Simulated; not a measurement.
Input and command of a calculation (plane waves; scalar-relativistic PAW potentials unless the input names others):

```yaml
crystal:
  lattice:
    - [0.0, 3.1406073797, 3.1406073797]
    - [3.1406073797, 0.0, 3.1406073797]
    - [3.1406073797, 3.1406073797, 0.0]
  atoms:
    - { symbol: Tl, position: [0.0, 0.0, 0.0] }
    - { symbol: Cl, position: [0.5, 0.5, 0.5] }
basis:
  ecutwfc: "40 Ry/bohr"
kpoints:
  mp_grid: { grid: [8, 8, 8] }
hamiltonian:
  xc: pbe
scf:
  occupations: { method: gaussian, width: 0.02 }
  max_iter: 75
output:
  forces: true
  eigenvalues: true
  stress: true
```

```bash
dft run input.yaml --threads 1 --pin off --max-ram 1331MiB --backend cpu --events-out ev --progress --plain --runs-dir out
```

Q: Will this input run?

A: The program refuses it, because of a cutoff in the wrong unit (basis.ecutwfc: 420 → "40 Ry/bohr"). With the sound run's settings it is accepted.

Abridged log:
```
Error: YAML parse error: error: line 10 column 12: unknown unit factor `Ry/bohr`
  --> <input>:10:12
   |
 8 |     - { symbol: Cl, position: [0.5, 0.5, 0.5] }
 9 | basis:
10 |   ecutwfc: "40 Ry/bohr"
   |            ^ unknown unit factor `Ry/bohr`
11 | kpoints:
12 |   mp_grid: { grid: [8, 8, 8] }
   |
```